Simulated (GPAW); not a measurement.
The system is NaMgF3.

```
Mg Na F
1.0
     3.95084    0.00000    0.00000
     0.00000    3.95084    0.00000
     0.00000    0.00000    3.95084
Mg Na F
1 1 3
Direct
  0.50000 0.50000 0.50000
  0.00000 0.00000 0.00000
  0.00000 0.50000 0.50000
  0.50000 0.00000 0.50000
  0.50000 0.50000 0.00000
```

The cell comes from a database or a generator and needn't be the stable form of this composition.

| Item | Value |
| --- | --- |
| Program | GPAW 26.7.0 |
| Task | single point |
| Functional | PBE |
| Potentials or basis | GPAW PAW data sets (gpaw-data 1.2.1) |
| Cutoff | 800 eV |
| Basis | pw |
| k mesh | 7 × 7 × 7 |
| Occupations | fermi-dirac, width 0.05 eV |
| Spin | no spin polarisation |

On this cell: pressure -1.1 GPa; largest force zero by symmetry; band gap on the k mesh 5.97 eV, indirect (least direct gap 6.37 eV).

The same run follows on a disturbed copy (atoms moved at random, drawn with an rms of 0.05 Å):

```xyz
5
Lattice="3.9508 0.0000 0.0000 0.0000 3.9508 0.0000 0.0000 0.0000 3.9508" Properties=species:S:1:pos:R:3 pbc="T T T"
Mg    1.9047    1.9777    2.0411
Na    0.0319    0.0252   -0.0172
F    -0.0193    1.9765    2.0011
F     2.0007   -0.0063    1.9697
F     1.9878    2.0077   -0.0121
```

What changes?

The energy moves by +12.0 meV/atom; pressure -0.8 GPa; largest force 1.043 eV/Å; band gap on the k mesh 5.96 eV, indirect (least direct gap 6.36 eV).

Forces in eV/Å, atoms in the order of the input:
```
Mg   0.651 -0.026 -0.814
Na  -0.106 -0.025  0.051
F   -0.222 -0.052 -0.015
F   -0.174  0.190  0.025
F   -0.149 -0.086  0.754
```

Stress tensor (GPa, compression positive):
```
-0.80  0.03  0.11
 0.03 -1.22  0.01
 0.11  0.01 -0.24
```

Caveats: an odd mesh through Γ misses points on the zone boundary, where band edges often lie.

Cost: of two timed runs behind this (PBE single point; inputs of 5 atoms), the shorter needed 54 s of wall time and the longer 7 min, on one thread of AMD EPYC 7R43 (Zen 3). The hosts were shared with other jobs, which can slow a run.
